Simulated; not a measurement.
The system is PbO (Litharge).

```
CELL_PARAMETERS angstrom
3.99000 0.00000 0.00000
0.00000 3.99000 0.00000
0.00000 0.00000 5.01000
ATOMIC_POSITIONS crystal
Pb 0.50000 0.00000 0.76000
Pb 0.00000 0.50000 0.24000
O 0.50000 0.50000 0.00000
O 0.00000 0.00000 0.00000
```

Base run:

| Item | Value |
| --- | --- |
| Program | unnamed code |
| Functional | HSE06 form with a typed share of exact exchange |
| Potentials or basis | built-in PAW |
| Cutoff | 420 eV (not typed: the program's choice for these potentials) |
| k mesh | 4 × 4 × 3 |
| Occupations | fermi-dirac, width 0.05 eV |
| Spin | no spin polarisation |

Its results: band gap on the k mesh 1.68 eV, indirect (least direct gap 2.99 eV); pressure -0.1 GPa; largest force 0.527 eV/Å.

Task: After a change of settings the same cell gave: band gap on the k mesh 1.41 eV, indirect (least direct gap 2.54 eV); pressure 1.4 GPa; largest force 0.275 eV/Å. Which change was it?
A. share of exact exchange from 0.2 to 0.1
B. share of exact exchange from 0.2 to 0.5
C. share of exact exchange from 0.2 to 0.4
D. share of exact exchange from 0.2 to 0.25

Result: A.

Caveats: odd divisions of the mesh miss points on the zone boundary, where band edges often lie, so the gap on the mesh can be too wide; spin-orbit coupling is left out, which as a rule narrows the gap of such compounds by several tenths of an eV; the PAW data sets come from PBE, with cores solved anew for the run's functional, which leaves a small shift of forces and pressure; the thresholds are loose for stress.

Timing: 8 timed runs behind this (inputs of 4 atoms) needed 9 to 21 s of wall time each (median 14 s), on 2 threads of AMD EPYC 9R45 (Zen 5) or Intel Xeon 6975P-C (Granite Rapids). Launch command: `dft run input.yaml --threads 2 --pin off --max-ram 5632MiB --backend cpu --events-out ev --progress --plain --runs-dir out`. The hosts were shared with other jobs. The program was a development build.
